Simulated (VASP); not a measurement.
# MgZn2O3 (P1) in VASP: further runs

Runs on MgZn2O3. Level: PBE. Tasks: single point.

Everything below comes from runs of VASP 6.6.1. Logs are shortened: lines on timing, memory, paths and dates and some standing lists are left out, and cuts for length are marked.

### Step 1. The crystal as given

The typed cell holds 18 atoms: a = 5.357 Å, b = 5.357 Å, c = 7.550 Å, α = 90.00°, β = 90.00°, γ = 120.00°.

The cell comes from a database or a generator and needn't be the stable form of this composition.

### Step 2. Single point, PBE (the relaxed cell repeated 3 times, on the trajectory's mesh)

The input, INCAR:

```
SYSTEM = MgZn2O3
  PREC = Accurate
  ENCUT = 520
  EDIFF = 1E-6
  ISMEAR = 0
  SIGMA = 0.1
  LREAL = Auto
  LASPH = .True.
  NELM = 100
  ALGO = Fast
  ISIF = 2
  LWAVE = .False.
  LCHARG = .True.
  GGA = PE
  LELF = .True.
  LVHAR = .True.
  ISYM = 0
  NBANDS = 81
```

The input, KPOINTS:

```
Automatic mesh
0
Gamma
  3 3 2
  0 0 0.5
```

The input, POSCAR:

```
MgZn2O3
1.0
    0.0000000000     -5.2872565738      0.0000000000
   -4.5788985093      2.6436282869      0.0000000000
    0.0000000000      0.0000000000     -7.4520430000
Mg Zn O
3 6 9
Direct
    0.6666666667      0.3333333333      0.0000000000
    0.3333333333      0.6666666667      0.0000000000
    0.0000000000      0.0000000000      0.0000000000
    0.3333333333      0.3333333333      0.3315840000
    0.0000000000      0.6666666667      0.3315840000
    0.6666666667      1.0000000000      0.3315840000
    0.3333333333      0.0000000000      0.6684160000
    0.0000000000      0.3333333333      0.6684160000
    0.6666666667      0.6666666667      0.6684160000
    0.3333333333      0.3333333333      0.8393000000
    0.0000000000      0.6666666667      0.8393000000
    0.6666666667      1.0000000000      0.8393000000
    0.3333333333      0.0000000000      0.1607000000
    0.0000000000      0.3333333333      0.1607000000
    0.6666666667      0.6666666667      0.1607000000
    0.6666666667      0.3333333333      0.5000000000
    0.3333333333      0.6666666667      0.5000000000
    0.0000000000      0.0000000000      0.5000000000
```

Potentials or basis: VASP PAW PBE potentials, release 64 (Mg, Zn, O).

Launch:

```bash
$ cat potpaw_PBE.64/Mg/POTCAR potpaw_PBE.64/Zn/POTCAR potpaw_PBE.64/O/POTCAR > POTCAR
$ mpirun -np 1 vasp_std > vasp.out
```

OUTCAR:

```text
SYSTEM = MgZn2O3
   PREC = Accurate
   ENCUT = 520
   EDIFF = 1E-6
   ISMEAR = 0
   LREAL = Auto
   LASPH = .True.
   NELM = 100
   ISIF = 2
   GGA = PE
   ISYM = 0

 ion  position               nearest neighbor table
   1  0.667  0.333  0.000-  14 2.13  12 2.13  13 2.13  11 2.13  10 2.13  15 2.13   8 3.04   6 3.04
                             7 3.04   5 3.04   4 3.04   9 3.04   2 3.05   3 3.05   2 3.05   3 3.05
   2  0.333  0.667  0.000-  11 2.13  13 2.13  12 2.13  14 2.13  15 2.13  10 2.13   5 3.04   7 3.04
                             6 3.04   8 3.04   9 3.04   4 3.04   1 3.05   3 3.05   1 3.05   3 3.05
   3  0.000  0.000  0.000-  12 2.13  13 2.13  10 2.13  11 2.13  14 2.13  15 2.13   6 3.04   7 3.04
                             8 3.04   9 3.04   4 3.04   5 3.04   1 3.05   2 3.05   1 3.05   2 3.05
   4  0.333  0.333  0.332-  18 2.16  16 2.16  17 2.16  14 2.17  13 2.17  15 2.17   3 3.04   1 3.04
                             2 3.04
   5  0.000  0.667  0.332-  17 2.16  18 2.16  16 2.16  15 2.17  13 2.17  14 2.17   2 3.04   3 3.04
                             1 3.04
   6  0.667  0.000  0.332-  18 2.16  16 2.16  17 2.16  15 2.17  14 2.17  13 2.17   3 3.04   1 3.04
                             2 3.04
   7  0.333  0.000  0.668-  18 2.16  17 2.16  16 2.16  11 2.17  10 2.17  12 2.17   3 3.04   2 3.04
                             1 3.04
   8  0.000  0.333  0.668-  16 2.16  18 2.16  17 2.16  10 2.17  12 2.17  11 2.17   1 3.04   3 3.04
                             2 3.04
   9  0.667  0.667  0.668-  18 2.16  17 2.16  16 2.16  11 2.17  12 2.17  10 2.17   3 3.04   2 3.04
                             1 3.04
  10  0.333  0.333  0.839-   3 2.13   1 2.13   2 2.13   8 2.17   7 2.17   9 2.17
  11  0.000  0.667  0.839-   2 2.13   3 2.13   1 2.13   9 2.17   7 2.17   8 2.17
  12  0.667  0.000  0.839-   3 2.13   1 2.13   2 2.13   8 2.17   9 2.17   7 2.17
  13  0.333  0.000  0.161-   3 2.13   2 2.13   1 2.13   4 2.17   5 2.17   6 2.17
  14  0.000  0.333  0.161-   1 2.13   3 2.13   2 2.13   4 2.17   6 2.17   5 2.17
  15  0.667  0.667  0.161-   3 2.13   2 2.13   1 2.13   5 2.17   6 2.17   4 2.17
  16  0.667  0.333  0.500-   8 2.16   6 2.16   7 2.16   5 2.16   4 2.16   9 2.16
  17  0.333  0.667  0.500-   5 2.16   7 2.16   6 2.16   8 2.16   9 2.16   4 2.16
  18  0.000  0.000  0.500-   6 2.16   7 2.16   4 2.16   5 2.16   8 2.16   9 2.16

IMPORTANT INFORMATION: All symmetrisations will be switched off!
NOSYMM: (Re-)initialisation of all symmetry stuff for point group C_1.

----------------------------------------------------------------------------------------

                                     Primitive cell

  volume of cell :     180.4126

  direct lattice vectors                    reciprocal lattice vectors
     0.000000000 -5.287256574  0.000000000    -0.109196567 -0.189134003  0.000000000
    -4.578898509  2.643628287  0.000000000    -0.218393135  0.000000000  0.000000000
     0.000000000  0.000000000 -7.452043000     0.000000000  0.000000000 -0.134191389

  length of vectors
     5.287256574  5.287256574  7.452043000     0.218393135  0.218393135  0.134191389

  position of ions in fractional coordinates (direct lattice)
     0.666666667  0.333333333  0.000000000
     0.333333333  0.666666667  0.000000000
     0.000000000  0.000000000  0.000000000
     0.333333333  0.333333333  0.331584000
     0.000000000  0.666666667  0.331584000
     0.666666667  0.000000000  0.331584000
[... 10 lines left out ...]
     0.333333333  0.666666667  0.500000000
     0.000000000  0.000000000  0.500000000

  ion indices of the primitive-cell ions
   primitive index   ion index
                 1           1
                 2           2
                 3           3
                 4           4
                 5           5
                 6           6
[... 10 lines left out ...]
                17          17
                18          18

----------------------------------------------------------------------------------------

 KPOINTS: Automatic mesh

Automatic generation of k-mesh.
 Grid dimensions read from file:
 generate k-points for:    3    3    2

 Generating k-lattice:

  Cartesian coordinates                     Fractional coordinates (reciprocal lattice)
    -0.036398856 -0.063044668  0.000000000     0.333333333  0.000000000  0.000000000
    -0.072797712  0.000000000  0.000000000     0.000000000  0.333333333  0.000000000
     0.000000000  0.000000000 -0.067095694     0.000000000  0.000000000  0.500000000

  Length of vectors
     0.072797712  0.072797712  0.067095694

  Shift w.r.t. Gamma in fractional coordinates (k-lattice)
     0.000000000  0.000000000  0.500000000

 Subroutine IBZKPT returns following result:
 ===========================================

 Found      9 irreducible k-points:

 Following reciprocal coordinates:
            Coordinates               Weight
  0.000000  0.000000  0.250000      2.000000
  0.333333 -0.000000  0.250000      2.000000
  0.000000  0.333333  0.250000      2.000000
 -0.333333  0.333333  0.250000      2.000000
 -0.333333  0.000000  0.250000      2.000000
  0.000000 -0.333333  0.250000      2.000000
  0.333333 -0.333333  0.250000      2.000000
  0.333333  0.333333  0.250000      2.000000
 -0.333333 -0.333333  0.250000      2.000000
   k-points           NKPTS =      9   k-points in BZ     NKDIM =      9   number of bands    NBANDS=     81
   number of dos      NEDOS =    301   number of ions     NIONS =     18
   total plane-waves  NPLWV =  89600
   dimension x,y,z NGX =    40 NGY =   40 NGZ =   56
   dimension x,y,z NGXF=    80 NGYF=   80 NGZF=  112
   ions per type =               3   6   9
   NGX,Y,Z   is equivalent  to a cutoff of  12.58, 12.58, 12.49 a.u.
   NGXF,Y,Z  is equivalent  to a cutoff of  25.15, 25.15, 24.99 a.u.
 SYSTEM =  MgZn2O3
   PREC   = accura    normal or accurate (medium, high low for compatibility)
   ISTART =      0    job   : 0-new  1-cont  2-samecut
   ICHARG =      2    charge: 1-file 2-atom 10-const
   ISPIN  =      1    spin polarized calculation?
   LNONCOLLINEAR =      F non collinear calculations
   LSORBIT =      F    spin-orbit coupling
   LASPH  =      T    aspherical Exc in radial PAW
   ENCUT  =  520.0 eV  38.22 Ry    6.18 a.u.   9.83  9.83 13.86*2*pi/ulx,y,z
   NELM   =    100;   NELMIN=  2; NELMDL= -5     # of ELM steps
   EDIFF  = 0.1E-05   stopping-criterion for ELM
   LREAL  =      T    real-space projection
   EDIFFG = 0.1E-04   stopping-criterion for IOM
   NSW    =      0    number of steps for IOM
   IBRION =     -1    ionic relax: 0-MD 1-quasi-New 2-CG
   NFREE  =      0    steps in history (QN), initial steepest desc. (CG)
   ISIF   =      2    stress and relaxation
   ISYM   =      0    0-nonsym 1-usesym 2-fastsym
   POTIM  = 0.5000    time-step for ionic-motion
   TEBEG  =    0.0;   TEEND  =   0.0 temperature during run
   PSTRESS=    0.0 pullay stress
   NELECT =     132.0000    total number of electrons
   NUPDOWN=      -1.0000    fix difference up-down
   EMIN   =  10.00;   EMAX   =-10.00  energy-range for DOS
   EFERMI =   0.00;   METHOD = LEGACY
   ISMEAR =     0;   SIGMA  =   0.10  broadening in eV -4-tet -1-fermi 0-gaus
   EFERMI_NEDOS =   21; number of points for ismear=-14 and -15
   IALGO  =     68    algorithm
   IMIX   =      4    mixing-type and parameters
     AMIX     =   0.40;   BMIX     =  1.00
     AMIX_MAG =   1.60;   BMIX_MAG =  1.00
  volume/ion in A,a.u.               =      10.02        67.64
  Fermi-wavevector in a.u.,A,eV,Ry     =   1.475176  2.787679 29.608247  2.176145
  Thomas-Fermi vector in A             =   2.589857
   LORBIT       =      0    0 simple, 1 ext, 2 COOP (PROOUT), +10 PAW based schemes
   GGA     = PE    functional components
   LHFCALC =     F    Hartree Fock is set to
   AEXX    =    0.0000 exact exchange contribution
   IVDW    =     0    specifies the selected vdW correction
   LEPSILON=     F    determine dielectric tensor
   LRPA    =     F    only Hartree local field effects (RPA)
 non-spin polarized calculation
 RMM-DIIS sequential band-by-band and
 Gauss-broadening in eV      SIGMA  =   0.10
  energy-cutoff  :      520.00
  volume of cell :      180.41
 maximum number of plane-waves:      4863
   NGX = 19   NGY = 19   NGZ = 27

 number of electron     132.0000017 magnetization

 Free energy of the ion-electron system (eV)
  ---------------------------------------------------
  ext. energy  EPLUGINS =         0.00000000
  ---------------------------------------------------
  free energy    TOTEN  =       -87.57211283 eV

  energy without entropy =      -87.57211283  energy(sigma->0) =      -87.57211283

 E-fermi :   3.0227     XC(G=0): -11.6957

 val. band max:        2.5446158688   @ k =   0.0000   0.0000   0.2500
 cond. band min:       4.8717963329   @ k =   0.0000   0.0000   0.2500
 fundamental gap:      2.3271804640
 Fermi energy:         3.0226836917

 k-point     1 :       0.0000    0.0000    0.2500
  band No.  band energies     occupation
      1     -15.2803      2.00000
      2     -14.7631      2.00000
      3     -14.1749      2.00000
      4     -14.0608      2.00000
      5     -14.0608      2.00000
      6     -13.8660      2.00000
[... 70 lines left out ...]
     77      11.7743      0.00000
     78      11.7745      0.00000

 k-point     2 :       0.3333   -0.0000    0.2500
  band No.  band energies     occupation
      1     -14.9749      2.00000
      2     -14.5417      2.00000
      3     -14.3404      2.00000
      4     -14.1424      2.00000
      5     -14.1132      2.00000
      6     -14.0598      2.00000
[... 70 lines left out ...]
     77      11.9963      0.00000
     78      12.3273      0.00000
[... 484 lines left out ...]
     77      11.8057      0.00000
     78      11.8067      0.00000

 k-point     9 :      -0.3333   -0.3333    0.2500
  band No.  band energies     occupation
      1     -14.5117      2.00000
      2     -14.5116      2.00000
      3     -14.5116      2.00000
      4     -14.2236      2.00000
      5     -14.2236      2.00000
      6     -14.2236      2.00000
[... 70 lines left out ...]
     77      12.4437      0.00000
     78      12.5711      0.00000
 [bands above 78 left out]

------------------------ aborting loop because EDIFF is reached ----------------------------------------

  FORCE on cell =-STRESS in cart. coord.  units (eV):
  Direction    XX          YY          ZZ          XY          YZ          ZX
  --------------------------------------------------------------------------------------
  -------------------------------------------------------------------------------------
  Total       -0.4222863     -0.4220184     -0.5849790     -0.0001282      0.0000388      0.0000356
  in kB       -3.7501685     -3.7477900     -5.1949826     -0.0011381      0.0003445      0.0003161
  external PRESSURE =      -4.2309804 kB  Pullay stress =       0.0000000 kB

 VOLUME and BASIS-vectors are now :
 -----------------------------------------------------------------------------
  energy-cutoff  :      520.00
  volume of cell :      180.41
      direct lattice vectors                 reciprocal lattice vectors
     0.000000000 -5.287256574  0.000000000    -0.109196567 -0.189134003  0.000000000
    -4.578898509  2.643628287  0.000000000    -0.218393135  0.000000000  0.000000000
     0.000000000  0.000000000 -7.452043000     0.000000000  0.000000000 -0.134191389

 POSITION                                       TOTAL-FORCE (eV/Angst)
 -----------------------------------------------------------------------------------
     -1.52630     -2.64363      0.00000        -0.000003      0.000000     -0.000004
     -3.05260      0.00000      0.00000        -0.000001      0.000000     -0.000001
      0.00000      0.00000      0.00000        -0.000001     -0.000003     -0.000005
     -1.52630     -0.88121     -2.47098         0.000628      0.000372      0.028793
     -3.05260      1.76242     -2.47098        -0.000642      0.000387      0.028797
      0.00000     -3.52484     -2.47098         0.000010     -0.000755      0.028794
[... 10 lines left out ...]
     -3.05260      0.00000     -3.72602         0.000006      0.000007      0.000001
      0.00000      0.00000     -3.72602         0.000001     -0.000013      0.000008
 -----------------------------------------------------------------------------------
    total drift:                                0.000016      0.000027     -0.000033

  FREE ENERGIE OF THE ION-ELECTRON SYSTEM (eV)
  ---------------------------------------------------
  free  energy   TOTEN  =       -87.5721128282 eV

  energy  without entropy=      -87.5721128282  energy(sigma->0) =      -87.57211283
```

Wall time 3.6 min (1 thread of Intel Xeon Platinum 8488C (Sapphire Rapids), shared host); peak memory 0.33 GiB.

Results:

```
Free energy            : -87.5721 eV
Pressure               : -0.4 GPa
Largest force          : 0.073 eV/Å
Band gap on the k mesh : 2.33 eV
```

Forces in eV/Å, atoms in the order of the input:
```
Mg   0.000  0.000  0.000
Mg   0.000  0.000  0.000
Mg   0.000  0.000  0.000
Zn   0.001  0.000  0.029
Zn  -0.001  0.000  0.029
Zn   0.000 -0.001  0.029
Zn   0.000  0.001 -0.029
Zn   0.001  0.000 -0.029
Zn  -0.001  0.000 -0.029
O    0.002  0.001 -0.073
O   -0.002  0.001 -0.073
O    0.000 -0.002 -0.073
O    0.000  0.002  0.073
O    0.002 -0.001  0.073
O   -0.002 -0.001  0.073
O    0.000  0.000  0.000
O    0.000  0.000  0.000
O    0.000  0.000  0.000
```

Stress tensor (GPa, compression positive):
```
-0.38  0.00  0.00
 0.00 -0.37  0.00
 0.00  0.00 -0.52
```

Caveat: the k mesh is coarse (spacing up to 0.46 Å⁻¹), so the values aren't converged. A k mesh can miss the band edges.

### Step 3. Single point, PBE

The input, INCAR:

```
PREC = Accurate
ENCUT = 520
EDIFF = 1E-7
ISMEAR = -1
SIGMA = 0.1034
LREAL = Auto
LASPH = T
NELM = 100
ALGO = Fast
ISIF = 2
LWAVE = F
LCHARG = F
GGA = PE
NBANDS = 81
```

KPOINTS is that of step 2.

The input, POSCAR:

```
MgZn2O3
1.0
    0.0000000000     -5.3568337182      0.0000000000
   -4.6391540838      2.6784168591      0.0000000000
    0.0000000000      0.0000000000     -7.5501074431
Mg Zn O
3 6 9
Direct
    0.7097948375      0.3890939959      0.0109767974
    0.3264482672      0.6667991500     -0.0093789394
   -0.0192230643     -0.0285817193      0.0018171927
    0.3056375256      0.3064498342      0.3396591399
    0.0034357594      0.6919000624      0.3214805906
    0.6580295390      0.9748732028      0.3343374937
    0.3274923301      0.0044029579      0.6600785535
   -0.0176954259      0.3467147180      0.6882739139
    0.6930601410      0.6720977453      0.6558274882
    0.3175505326      0.2983947019      0.8498151912
    0.0172611957      0.6770273078      0.8433981964
    0.7197541102      1.0034577244      0.8313039314
    0.3662509244      0.0281178417      0.1483312666
    0.0350096093      0.3620435902      0.1709615406
    0.6745144161      0.6756205859      0.1583435744
    0.6801527033      0.3171399297      0.5024116582
    0.3130021614      0.6505285113      0.5282723498
   -0.0265937257     -0.0392672881      0.4633755250
```

Potentials or basis: VASP PAW PBE potentials, release 64 (Mg, Zn, O).

Launch:

```bash
$ cat potpaw_PBE.64/Mg/POTCAR potpaw_PBE.64/Zn/POTCAR potpaw_PBE.64/O/POTCAR > POTCAR
$ mpirun -np 1 vasp_std > vasp.out
```

Wall time 4 min (1 thread of Intel Xeon Platinum 8488C (Sapphire Rapids), shared host); peak memory 0.34 GiB.

The run converged. Its results:

| Quantity | Value |
| --- | --- |
| Free energy | -85.6479 eV |
| Pressure | -1.0 GPa |
| Largest force | 2.598 eV/Å |
| Band gap on the k mesh | 1.85 eV, indirect (least direct gap 1.96 eV) |

Forces on the atoms (eV/Å):
```
Mg   2.470  0.751  0.066
Mg  -0.258 -1.230 -0.399
Mg  -2.102 -0.857  0.214
Zn  -0.767 -0.346  0.456
Zn   1.950 -1.605  0.611
Zn  -0.574  1.171  0.516
Zn  -0.438 -0.345 -0.623
Zn   0.275 -0.935  0.496
Zn   0.154  0.999 -0.391
O   -0.993 -0.630  0.763
O    0.249  0.365 -0.130
O    0.710  1.382 -0.007
O    0.642 -0.113 -0.792
O   -0.148  0.764  0.357
O   -0.069  0.289  0.062
O    0.013  1.075  0.018
O   -0.139 -0.589  0.576
O   -0.975 -0.145 -1.793
```

Stress tensor (GPa, compression positive):
```
-0.60 -0.07  0.01
-0.07 -1.40  0.49
 0.01  0.49 -0.91
```

Levels at points of the mesh, in eV from the valence-band top:
```csv
k point,band 62,band 63,band 64,band 65,band 66,band 67,band 68,band 69,band 70,band 71
"(0.00, 0.00, 0.25)",-0.69,-0.56,-0.51,-0.20,-0.12,1.85,4.20,5.45,6.24,6.50
```

Caveat: the k mesh is coarse (spacing up to 0.45 Å⁻¹), so the values aren't converged; forces of over 1 eV/Å show positions far from the minimum, so gaps and moduli don't describe the material at rest.

(Continued in part 2 of 2.)
